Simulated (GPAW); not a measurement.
ZnO (zincite):

```
Zn O
1.0
     3.24931    0.00000    0.00000
    -1.62465    2.81398    0.00000
     0.00000    0.00000    5.20571
Zn O
2 2
Cartesian
  1.6247 0.9380 0.0000
  0.0000 1.8760 2.6029
  0.0000 1.8760 4.5759
  1.6247 0.9380 1.9730
```

- Program: GPAW 26.7.0
- Task: relaxation of cell and atoms
- Functional: PBEsol
- Dispersion: D3(BJ)
- Potentials or basis: PAW data sets generated in the run's folder for this functional
- Cutoff: 800 eV
- Basis: pw
- k mesh: 6 × 6 × 4
- Occupations: fermi-dirac, width 0.05 eV
- Spin: no spin polarisation

At the start: pressure -4.1 GPa; volume 11.90 Å³/atom.

How do energy, volume and symmetry change on relaxing?

Over 5 steps the energy falls by 4.4 meV/atom and the volume is 11.57 Å³/atom (-2.7 %); space group P6_3mc (No. 186, to 0.05 Å).

The path:
```tsv
step	energy change (eV)	largest force (eV/Å)	pressure (GPa)	volume (Å³)
1	0.0000	0.0633	-4.05	47.60
2	-0.0039	0.0485	-3.62	47.45
3	-0.0173	0.0578	-0.08	46.28
4	-0.0175	0.0433	-0.17	46.31
5	-0.0177	0.0085	-0.13	46.30
```

Final structure:
```xyz
4
Lattice="3.2162 0.0000 0.0000 -1.6081 2.7853 0.0000 0.0000 0.0000 5.1684" Properties=species:S:1:pos:R:3 pbc="T T T"
Zn    1.6081    0.9284   -0.0035
Zn    0.0000    1.8569    2.5806
O     0.0000    1.8569    4.5466
O     1.6081    0.9284    1.9624
```

Caveat: the real-space grid changes only in steps as the cell moves.

Time and hardware: the PBEsol+D3(BJ) cell relaxation behind this (4 atoms in its input) took 2.4 min (wall time) on one thread of Arm Neoverse V2. The host was shared with other jobs, which can slow a run.
